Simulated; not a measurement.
EuO:

```
Eu O
1.0
     0.00000    2.57195    2.57195
     2.57195    0.00000    2.57195
     2.57195    2.57195    0.00000
Eu O
1 1
Direct
  0.00000 0.00000 0.00000
  0.50000 0.50000 0.50000
```

```yaml
Program: an electronic-structure code
Task: relaxation of cell and atoms
Functional: revPBE
Dispersion: D4
Potentials_or_basis: built-in PAW
Cutoff: "420 eV (not typed: the program's choice for these potentials)"
k_mesh: 9 × 9 × 9
Occupations: fermi-dirac, width 0.05 eV
Spin: collinear spin, ferromagnetic start
Starting_moments: "[7.0, 0.0] μB"
```

At the start: volume 17.01 Å³/atom.

Problem. How do energy, volume and symmetry change on relaxing?

Solution. It ends after 7 steps and the volume is 16.00 Å³/atom (-5.9 %); space group Fm-3m (No. 225, to 0.05 Å); moment 6.97 μB per cell.

The path:
```csv
step,energy change (eV),largest force (eV/Å),volume (Å³)
1,0.0000,0.0000,34.03
2,-0.0158,0.0000,30.45
3,-0.0376,0.0000,32.21
4,-0.0382,0.0000,32.08
5,-0.0344,0.0000,32.08
6,-0.0346,0.0000,32.00
7,-0.0344,0.0000,32.00
```

Final structure:
```xyz
2
Lattice="0.0000 2.5199 2.5199 2.5199 0.0000 2.5199 2.5199 2.5199 0.0000" Properties=species:S:1:pos:R:3 pbc="T T T"
Eu    0.0000    0.0000    0.0000
O     2.5199    2.5199    2.5199
```

Caveat: the plane-wave basis is chosen anew once the cell has moved, so the energies of steps on either side of that aren't comparable; the pressure holds a Pulay correction of +0.4 GPa for the finite cutoff; a cell with one magnetic atom can't hold antiferromagnetic order, which such compounds often take; without U or exact exchange the f levels are misplaced, which can close gaps and shift moments and volumes; pairwise dispersion overbinds metals, which lowers pressure and volume; the PAW data sets come from PBE, with cores solved anew for the run's functional, which leaves a small shift of forces and pressure.

The revPBE+D4 cell relaxation behind this (2 atoms in its input) needed 9.3 s of wall time on 2 threads of Arm Neoverse V2, with a peak memory of 0.34 GiB. Launch command: `dft run input.yaml --threads 2 --pin off --max-ram 5632MiB --backend cpu --events-out ev --progress --plain --runs-dir out`. The host was shared, and the program was a development build.
